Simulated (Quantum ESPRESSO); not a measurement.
**MnSe under changes of volume**

One of the cells (20.443 Å³/atom); the others are scaled copies at fixed shape and fractional positions:

```
CELL_PARAMETERS angstrom
0.00000 2.73429 2.73429
2.73429 0.00000 2.73429
2.73429 2.73429 0.00000
ATOMIC_POSITIONS crystal
Se 0.50000 0.50000 0.50000
Mn 0.00000 0.00000 0.00000
```

The cell is a database's computed one.

```yaml
Program: Quantum ESPRESSO 7.5
Functional: LDA
Potentials_or_basis: GBRV 1.5 LDA
Cutoff: 612 eV
Density_cutoff: 4898 eV
k_mesh: 8 × 8 × 8
Occupations: fermi-dirac, width 0.05 eV
Spin: collinear spin, ferromagnetic start
Starting_moments: "[0.0, 4.0] μB"
```

```tsv
volume (Å³/atom)	energy over the lowest point (meV/atom)	pressure (GPa)	moment (μB per cell)
19.216	0.00	-6.7	4.54
19.625	?	?	?
20.034	37.39	-8.5	4.63
20.443	59.49	-9.3	4.65
20.851	83.80	-10.1	4.67
21.260	110.36	-10.8	4.69
21.669	138.50	-11.3	4.72
```

Task: What does the run at 19.625 Å³/atom give?

Result: Energy over the lowest point 17.45 meV/atom; pressure -7.6 GPa; moment 4.59 μB per cell.

Worked out: A Birch-Murnaghan fit of order 3 (a polynomial in V^(-2/3)) to the other rows has no minimum within the range. It gives 17.44 meV/atom at 19.625 Å³/atom, against the run's 17.45, and -dE/dV = -7.3 GPa, against -7.6. A parabola through the other rows of the moment, of slope 0.0925 μB per Å³/atom there, gives 4.58 μB, against the run's 4.59.

Energies are extrapolated to zero smearing.

Caveats: a cell with one magnetic atom can't hold antiferromagnetic order, which such compounds often take.

Cost: 7 timed runs behind this (LDA single point; inputs of 2 atoms) took 14 to 21 s of wall time each (median 16 s), on 2 MPI ranks of Arm Neoverse V2. Launch command: `OMP_NUM_THREADS=1 mpirun -n 2 pw.x -nk 2 -in pw.in > pw.out`. The hosts were shared with other jobs, which can slow a run.
